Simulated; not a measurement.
The calculation used DFT PBE, scalar-relativistic, plane waves, PAW. Settings: cutoff 420 eV, Γ-centred meshes spaced at most about 0.3 Å⁻¹, and about 0.25 Å⁻¹ or finer for metals (2π included), Gaussian smearing. Cells run with spin keep no moment; the others have no spin polarisation.

Temperature and zero-point effects are left out.

Compare these two cells of Cr3B4, each relaxed at this level.

1.

```
Cr B
1.0
     1.47449    0.85130    7.68699
    -1.47449    0.85130    7.68699
     0.00000   -1.70259    7.68699
Cr B
3 4
Direct
  0.12237 0.12237 0.12237
  0.87763 0.87763 0.87763
  0.00000 0.00000 0.00000
  0.39763 0.39763 0.39763
  0.73176 0.73176 0.73176
  0.60237 0.60237 0.60237
  0.26824 0.26824 0.26824
```

2.

```
Cr B
1.0
    -1.45928    1.46904    6.50950
     1.45928   -1.46904    6.50950
     1.45928    1.46904   -6.50950
Cr B
3 4
Direct
  0.81418 0.81418 0.00000
  0.18582 0.18582 0.00000
  0.50000 0.00000 0.50000
  0.64002 0.64002 0.00000
  0.35998 0.35998 0.00000
  0.06641 0.56641 0.50000
  0.93359 0.43359 0.50000
```

**Question.** Which form is favoured at zero pressure, and by what margin per atom?

**Answer.** Cell 2 is lower, by 118 meV/atom. Cell 1 has space group R-3m (No. 166), 8.3 Å³/atom and no gap on its mesh; cell 2 has space group Immm (No. 71), 8.0 Å³/atom and no gap. Counting B atoms around Cr (those within 1.25 times the shortest such distance or 1.15 times the sum of covalent radii, 1.27 where that leaves under three; a slash parts the counts of unlike sites), cell 1 has Cr 6/12 and cell 2 has Cr 7/12. Cell 1 holds B–B nets (shortest 1.70 Å); cell 2 holds B–B chains (shortest 1.73 Å). The denser one is the lower, and pressure would at first widen the difference. In cell 1, Cr on a site of symmetry 3m has 6 B at 2.15–2.17 Å; Cr on a site of symmetry -3m is surrounded by 12 B at 2.26–2.27 Å; around B on its first site lie 3 B at 1.70 Å and 6 Cr at 2.17–2.26 Å; 1 more site not described. In cell 2, Cr on a site of symmetry mm2 is surrounded by 7 B at 2.13–2.27 Å; Cr on a site of symmetry mmm is surrounded by 12 B at 2.24–2.34 Å; B on its first site has 2 B at 1.75 Å and 7 Cr at 2.15–2.34 Å; 1 more site not described. Origin: cell 1, invented; cell 2, reached from a cell as deposited in COD. Shaken at random and relaxed again, cell 2 came back. Checks on cell 2: no imaginary mode at Γ (other wave vectors untested).

A magnetic state wasn't ruled out in cells without spin, among them Immm. Cells without such a test can be saddle points.
